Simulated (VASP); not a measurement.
HgTe:

```
Hg Te
1.0
     4.49720    0.00000    0.00000
     2.24860    3.89469    0.00000
     2.24860    1.29823    3.67195
Hg Te
1 1
Direct
  0.97433 0.03319 0.99048
  0.48661 0.50108 0.50955
```

The cell isn't the ideal one: atoms moved at random, drawn with an rms of 0.1 Å.

- Program: VASP 6.6.1
- Task: relaxation of the atoms
- Functional: PBE
- Potentials or basis: VASP PAW PBE potentials, release 64 (Hg, Te)
- Cutoff: 520 eV
- k mesh: 7 × 7 × 7
- Occupations: fermi-dirac, width 0.05 eV
- Spin: no spin polarisation

At the start: pressure -3.5 GPa; volume 32.16 Å³/atom.

Q: Where does the relaxation end?

A: Over 6 steps the energy falls by 2.5 meV/atom; space group Fm-3m (No. 225, to 0.05 Å).

Step by step:
| step | energy change (eV) | largest force (eV/Å) | pressure (GPa) |
| --- | --- | --- | --- |
| 1 | 0.0000 | 0.0823 | -3.51 |
| 2 | -0.0006 | 0.0765 | -3.52 |
| 3 | -0.0023 | 0.0604 | -3.57 |
| 4 | -0.0044 | 0.0294 | -3.64 |
| 5 | -0.0043 | 0.0327 | -3.64 |
| 6 | -0.0051 | 0.0038 | -3.67 |

Final structure:
```
CELL_PARAMETERS angstrom
4.49720 0.00000 0.00000
2.24860 3.89469 0.00000
2.24860 1.29823 3.67195
ATOMIC_POSITIONS crystal
Hg 0.98070 0.01745 0.00026
Te 0.48024 0.51682 0.49977
```

Time and hardware: the PBE relaxation behind this (2 atoms in its input) needed 8 min (wall time) on one MPI rank of Intel Xeon Platinum 8488C (Sapphire Rapids). The host was shared, so the time is rough.
